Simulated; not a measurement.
Runs of the program on EuGe3Pt. Symmetry: I4mm, No. 107, tetragonal system. Conventional cell: a = 4.463 Å, b = 4.463 Å, c = 10.062 Å, α = 90.00°, β = 90.00°, γ = 90.00°. Pt (site symmetry 4mm) is surrounded by 5 Ge at 2.45 to 2.49 Å. Around Eu (site symmetry 4mm) lie 12 Ge at 3.30 to 3.41 Å and 5 Pt at 3.49 to 3.55 Å. Around Ge (site symmetry 2mm) lie 2 Pt at 2.49 Å and 2 Ge at 2.68 Å. Ge (site symmetry 4mm) is surrounded by 1 Pt at 2.45 Å and 4 Ge at 2.68 Å.

```csv
task,level,spin,cell,k mesh,cutoff (eV),smearing,points for each segment of the path,gap on the mesh (eV),pressure (GPa),moment (μB),largest force (eV/Å)
single point,PBE,"collinear, ferromagnetic start",as given,8 × 8 × 8,420,gaussian 0.013 eV,-,none,2.5,6.79,0.16
band structure,r2SCAN,"non-collinear, ferromagnetic start, SOC",as given,6 × 6 × 6,500,fermi-dirac 0.05 eV,14,none,0.0,(b),0.10
relaxation of cell and atoms,PBEsol+D3(BJ),"collinear, ferromagnetic start",relaxed,8 × 8 × 8,420,fermi-dirac 0.05 eV,-,-,0.0,6.75,-
single point,PBE,"collinear, ferromagnetic start",as given,8 × 8 × 8,420,gaussian 0.014 eV,-,none,2.5,6.79,0.16
band structure,r2SCAN,"collinear, ferromagnetic start",as given,8 × 8 × 8,500,fermi-dirac 0.05 eV,14,none,0.3,6.81,(a)
```

Alike in all rows: potentials or basis built-in PAW.

Problem. Estimate the missing entries.

Solution. (a) 0.12; (b) 6.80.

Caveats: without U or exact exchange the f levels are misplaced, which can close gaps and shift moments and volumes; the PAW data sets come from PBE, with cores solved anew for the run's functional, which leaves a small shift of forces and pressure (some runs); the magnetic or orbital state may not be the lowest (some runs); the plane-wave basis is chosen anew once the cell has moved, so the energies of steps on either side of that aren't comparable (some runs); spin-orbit coupling is left out, which moves the levels of the heavy elements (some runs).

A k mesh can miss the band edges, and rows without SOC leave out spin-orbit coupling on Eu, Ge, Pt.

A gap of «none» marks a metal or a gap under the smearing width.

Wall times with 5 atoms in the input: PBE single point (2 runs), 40 to 96 s each; PBEsol+D3(BJ) cell relaxation, 87 s; r2SCAN band structure, 3.8 min; r2SCAN band structure with spin-orbit coupling, 8.5 min. They ran on 2 threads of AMD EPYC 7R43 (Zen 3) or Intel Xeon 6975P-C (Granite Rapids). Launch command: `dft run input.yaml --threads 2 --pin off --max-ram 5632MiB --backend cpu --events-out ev --progress --plain --runs-dir out`. This isn't a like-for-like benchmark. The hosts were shared, and the program was a development build.
